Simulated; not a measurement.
# Eu2ZnSb2 with scf.max_iter changed

Computed with a plane-wave PAW code (scalar-relativistic, PAW set soft_2): PBE, collinear spin, 420 eV cutoff, k-mesh 9×9×4. These are the settings of the reference run.

Cell:

```
CELL_PARAMETERS angstrom
4.62727 0.00000 0.00000
-2.31363 4.00733 0.00000
0.00000 0.00000 8.09737
ATOMIC_POSITIONS crystal
Eu 0.66667 0.33333 0.22537
Eu 0.66667 0.33333 0.77463
Sb 0.00000 0.00000 0.00000
Sb 0.33333 0.66667 0.50000
Zn 0.00000 0.00000 0.50000
```

The reference run of this cell is solved again as a single point with these keys changed:

| key | reference run | changed run |
| --- | --- | --- |
| scf.max_iter | not typed | 2 |

**Question.** Does this change matter?

**Answer.** It doesn't converge (2 iterations).

Of two timed runs behind this (inputs of 5 atoms; 1 unconverged or failed), the shorter lasted 6 s of wall time and the longer 60 s, on 8 threads of Arm Neoverse V2. The hosts were shared, so the times are rough. The program was a development build.
